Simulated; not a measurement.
## AlNi3 under changes of volume

One of the cells (10.932 Å³/atom); the others are scaled copies at fixed shape and fractional positions:

```xyz
4
Lattice="3.5231 0.0000 0.0000 0.0000 3.5231 0.0000 0.0000 0.0000 3.5231" Properties=species:S:1:pos:R:3 pbc="T T T"
Ni    1.7615    1.7615    0.0000
Ni    1.7615    0.0000    1.7615
Ni    0.0000    1.7615    1.7615
Al    0.0000    0.0000    0.0000
```

The cell is a database's computed one.

* Program: an electronic-structure code
* Functional: r2SCAN
* Potentials or basis: all-electron LAPW, scalar-relativistic
* Cutoff: 286 eV (chosen from the basis error)
* Basis error allowed: 0.002 eV/atom
* k mesh: 8 × 8 × 8
* Occupations: fermi-dirac, width 0.05 eV
* Spin: collinear spin, ferromagnetic start
* Starting moments: [1.0, 1.0, 1.0, 0.0] μB

```csv
volume (Å³/atom),energy over the lowest point (meV/atom),pressure (GPa),moment (μB per cell)
10.276,?,?,?
10.495,13.46,9.7,0.86
10.713,3.62,4.9,0.87
10.932,0.00,0.6,0.88
11.151,1.94,-3.3,0.89
11.369,8.85,-6.7,0.90
11.588,20.23,-9.8,0.92
```

Q: What does the run at 10.276 Å³/atom give?

A: Energy over the lowest point 30.27 meV/atom; pressure 15.1 GPa; moment 0.85 μB per cell.

Worked out: A Birch-Murnaghan fit of order 3 (a polynomial in V^(-2/3)) to the other rows has its minimum at 10.96 Å³/atom with B0 = V·E''(V) = 201 GPa and B' = 4.7. It gives 30.33 meV/atom at 10.276 Å³/atom, against the run's 30.27, and -dE/dV = 15.1 GPa, against 15.1. A straight line through the other rows of the moment, of slope 0.0523 μB per Å³/atom, extrapolates to 0.85 μB, against the run's 0.85.

Energies are extrapolated to zero smearing.

Cost: 7 timed runs behind this (r2SCAN single point; inputs of 4 atoms) took 18 to 19 s of wall time each (median 18 s), on 4 threads of Intel Xeon Platinum 8488C (Sapphire Rapids). Launch command: `dft run input.yaml --threads 4 --pin off --max-ram 12288MiB --backend cpu --events-out ev --progress --plain --runs-dir out`. The hosts were shared, so the times are rough. The program was a development build.
